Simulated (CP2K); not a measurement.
Runs of CP2K 2026.2 on InAs. It takes space group P6_3mc (No. 186, hexagonal). The conventional cell has a = 4.311 Å, b = 4.311 Å, c = 7.089 Å, α = 90.00°, β = 90.00°, γ = 120.00°. In (site symmetry 3m) has 4 As at 2.64 to 2.65 Å as nearest neighbours. Around As (site symmetry 3m) lie 4 In at 2.64 to 2.65 Å. Measurements of this composition are mostly on another form, of space group No. 216.

```tsv
level	potentials or basis	smearing	EPS_DEFAULT	NGRIDS	points a segment of the path (NPOINTS)	bands added on the path	CUTOFF of the grids	gap on the mesh (eV)	pressure (GPa)	largest force (eV/Å)
LDA	GTH_POTENTIALS In GTH-PADE-q13, As GTH-PADE-q5; TZVP-MOLOPT-PBE-GTH basis	fermi-dirac 0.05 eV	1.0E-9	4	10	2	450 Ry	none	(a)	-
r2SCAN	POTENTIAL_UZH In GTH-SCAN-q13, As GTH-SCAN-q5; TZVP-MOLOPT-SCAN-GTH basis	fermi-dirac 0.0259 eV	1.0E-10	4	8	4	675 Ry	none	-0.3	0.02
PBE	POTENTIAL_UZH In GTH-PBE-q13, As GTH-PBE-q5; TZVP-MOLOPT-PBE-GTH basis	fermi-dirac 0.1 eV	1.0E-10	5	8	2	450 Ry	none	2.4	0.01
TB-mBJ	POTENTIAL_UZH In GTH-PBE-q13, As GTH-PBE-q5; TZVP-MOLOPT-PBE-GTH basis	fermi-dirac 0.05 eV	1.0E-10	5	10	2	675 Ry	none	-	-
PBE	POTENTIAL_UZH In GTH-PBE-q13, As GTH-PBE-q5; TZVP-MOLOPT-PBE-GTH basis	fermi-dirac 0.01 eV	1.0E-9	4	10	2	450 Ry	none	2.4	0.02
PBEsol	POTENTIAL_UZH In GTH-PBE-q13, As GTH-PBE-q5; TZVP-MOLOPT-PBE-GTH basis	fermi-dirac 0.05 eV	1.0E-9	4	6	2	450 Ry	none	0.5	0.01
```

Alike in all rows: task band structure; no spin polarisation; cell as given; k mesh 7 × 7 × 4.

Question: Fill in the values left out.

Answer: (a) -2.1.

Caveats: spin-orbit coupling is left out, which moves the levels of the heavy elements; the basis of atomic orbitals isn't converged, which shifts pressures, moduli and gaps; the potentials were made for another functional, which shifts forces and pressure (some runs); this is a model potential without an energy functional, so only levels have meaning (some runs).

A k mesh can miss the band edges, and the runs leave out spin-orbit coupling on As, In.

A gap of «none» marks a metal or a gap under the smearing width.

Wall times with 4 atoms in the input: LDA band structure, 26 s; PBEsol band structure, 28 s; PBE band structure (2 runs), 30 to 33 s each; TB-mBJ band structure, 74 s; r2SCAN band structure, 92 s. They ran on 2 threads of AMD EPYC 9R45 (Zen 5). Launch command: `OMP_NUM_THREADS=2 cp2k.psmp -i inas_bands.inp -o inas_bands.out`. Each time covers all that its run computed. The hosts were shared, so the times are rough.
